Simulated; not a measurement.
Method: DFT PBE, scalar-relativistic, plane waves, PAW, and for the lanthanide a 4f-in-core norm-conserving potential. Cutoff 690 eV, Γ-centred meshes of about 0.25 Å⁻¹ or finer for metals and 0.3 Å⁻¹ for insulators (2π included), Gaussian smearing. No spin polarisation. Cell and atoms relax within the symmetry of the start, first on a coarse mesh.

One candidate of a structure search for TmCd was built on the sites of a database cell of MgZr (P-6m2), with a guessed size:

```cif
data_structure
_symmetry_space_group_name_H-M 'P 1'
_symmetry_Int_Tables_number 1
_cell_length_a 3.4308
_cell_length_b 3.4308
_cell_length_c 6.2060
_cell_angle_alpha 90.000
_cell_angle_beta 90.000
_cell_angle_gamma 120.000
_cell_volume 63.26
loop_
_atom_site_label
_atom_site_type_symbol
_atom_site_fract_x
_atom_site_fract_y
_atom_site_fract_z
_atom_site_occupancy
Tm1 Tm 0.66667 0.33333 0.50000 1
Cd1 Cd 0.00000 0.00000 0.00000 1
```

**Question.** What does it relax into?

**Answer.** It goes from P-6m2 at 31.6 Å³/atom to P-6m2 at 26.4 Å³/atom. Conventional cell: a = 3.494 Å, c = 5.003 Å. Around Tm lie 6 Cd at 3.21 Å and 6 Tm at 3.49 Å; Cd is surrounded by 6 Tm at 3.21 Å and 6 Cd at 3.49 Å.

```yaml
crystal:
  lattice:
    - [3.49413, 0.00000, 0.00000]
    - [-1.74707, 3.02601, 0.00000]
    - [0.00000, 0.00000, 5.00284]
  atoms:
    - { symbol: Tm, position: [0.66667, 0.33333, 0.50000] }
    - { symbol: Cd, position: [0.00000, 0.00000, 0.00000] }
```

**Question.** How far does this end lie above the lowest TmCd cell of the search, and what is that cell?

**Answer.** It lies 234 meV/atom above the lowest cell, into which a cell as deposited in COD also relaxes. That cell is of the caesium chloride type. Space group Pm-3m (No. 221), cubic, a = 3.684 Å. Tm has 8 Cd at 3.19 Å and 6 Tm at 3.68 Å; Cd is surrounded by 8 Tm at 3.19 Å and 6 Cd at 3.68 Å. Counting all near atoms (those within 1.25 times the shortest distance at each site; a plus sign parts nearer from farther groups), the guess's end has Tm 12, Cd 12 and the lowest cell has Tm 8+6, Cd 8+6. The lowest cell has 25.0 Å³/atom and no gap on its mesh; the guess's end has none either.

The guess's end is held by its symmetry and can be a saddle point. Forms with larger cells weren't tried and may lie lower. Some types were kept out of the candidates beforehand, so the set may lack a known form.

The lanthanide is trivalent by construction, without f bands, f moments or other valences.

Timing: 5 of the runs behind this (PBE cell relaxation; inputs of 2 atoms) took 9.6 s to 3.5 min of wall time each (median 32 s), on one thread of Intel Xeon 6975P-C (Granite Rapids). Launch command: `dft run input.yaml --threads 1 --pin off --max-ram 2816MiB --backend cpu --events-out ev --progress --plain --runs-dir out`. The hosts were shared with other jobs. The program was a development build.
